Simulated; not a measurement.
**Zr2Au: computed DOS**

```
Zr Au
1.0
    -1.63600    1.63600    5.75000
     1.63600   -1.63600    5.75000
     1.63600    1.63600   -5.75000
Zr Au
2 1
Cartesian
  0.0000 0.0000 3.9100
  0.0000 0.0000 7.5900
  0.0000 0.0000 0.0000
```

The cell is COD entry 1510330, as deposited and not checked against the literature; nothing was relaxed.

Spin polarisation is left out, and whether a magnetic state lies lower isn't shown here.

No spin–orbit coupling, which matters for the heavy atoms here.

All numbers below come from an electronic-structure code, DFT, PBEsol, all-electron LAPW, scalar-relativistic.

Numerical set-up: a Γ-centred 17×17×17 k mesh, Fermi–Dirac smearing of 0.05 eV, basis error target 0.5 meV/atom, no spin polarisation.

States per eV and cell, averaged over 0.6 eV, from -8.2 to 5.4 eV, with energies (bin centres) from the Fermi level; empty bins are left out. The partial columns, the largest 3 alone, are projections on Löwdin-orthogonalised atomic shells (those that the program's projection atoms carry: the occupied ones and, for some elements, an empty d or f shell; other empty shells have no column), summed over atoms of an element. Weights on diffuse s and p shells depend on that basis and aren't pure angular character.

```tsv
E (eV)	total	Zr 4d	Au 5d	Zr 5s
-8.0	0.01	0.00	0.00	0.01
-7.4	0.26	0.01	0.01	0.10
-6.8	0.56	0.04	0.08	0.16
-6.2	1.68	0.23	0.95	0.13
-5.6	6.19	0.58	5.05	0.30
-5.0	8.15	0.71	6.94	0.17
-4.4	1.53	0.15	1.19	0.08
-3.8	0.87	0.16	0.42	0.17
-3.2	0.99	0.30	0.28	0.26
-2.6	1.24	0.58	0.23	0.28
-2.0	2.05	1.29	0.19	0.43
-1.4	3.49	2.77	0.22	0.26
-0.8	3.50	2.77	0.21	0.21
-0.2	1.38	0.96	0.08	0.11
0.4	3.80	3.01	0.16	0.19
1.0	3.57	3.12	0.09	0.09
1.6	3.70	3.33	0.14	0.06
2.2	2.06	1.75	0.09	0.07
2.8	1.82	1.53	0.05	0.10
3.4	2.59	2.18	0.06	0.16
4.0	2.85	2.45	0.06	0.15
4.6	2.54	1.98	0.04	0.19
5.2	2.15	1.11	0.02	0.37
```

**Question.** Which of the resolved shells contributes most within 0.3 eV of the Fermi level?

**Answer.** Zr 4d, with 70 % of all states there; Zr 5s follows with 8 %.

**Question.** Where is the centre of the filled Zr 4d states between -14 eV and the top of the filled states?

**Answer.** -2.05 eV from the Fermi level.

Cost: the run behind this (3 atoms in its input) took 6.7 min of wall time on one thread of Intel Xeon Platinum 8259CL (Skylake/Cascade Lake), with a peak memory of 2.6 GiB. Command: `dft run input.yaml --threads 1 --pin off --max-ram 4096MiB --backend cpu --events-out ev --progress --plain --runs-dir out`. The host was shared, so the time is rough. The program was a development build.
